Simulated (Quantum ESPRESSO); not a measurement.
The system is NbB2.

```xyz
3
Lattice="3.0860 0.0000 0.0000 -1.5430 2.6726 0.0000 0.0000 0.0000 3.3060" Properties=species:S:1:pos:R:3 pbc="T T T"
Nb    0.0000    0.0000    0.0000
B     1.5430    0.8909    1.6530
B     0.0000    1.7817    1.6530
```

Base run:

```yaml
Program: Quantum ESPRESSO 7.5
Functional: PBEsol
Potentials_or_basis: GBRV 1.5 PBEsol
Cutoff: 612 eV
Density_cutoff: 4898 eV
k_mesh: 10 × 10 × 8
Occupations: fermi-dirac, width 0.05 eV
Spin: no spin polarisation
```

Its results: band gap on the k mesh none (metal or under the smearing width); pressure 0.2 GPa.

Q: The run is repeated on the same cell with these changes: functional from PBEsol to LDA; potentials or basis from GBRV 1.5 PBEsol to GBRV 1.5 LDA. What comes out?

A: Band gap on the k mesh none (metal or under the smearing width); pressure -4.9 GPa.

Wall time of the runs with 3 atoms in the input: PBEsol single point, 8.7 s; LDA band structure, 13 s. They ran on 2 MPI ranks of Arm Neoverse V2. This isn't a like-for-like benchmark. The hosts were shared with other jobs, which can slow a run.
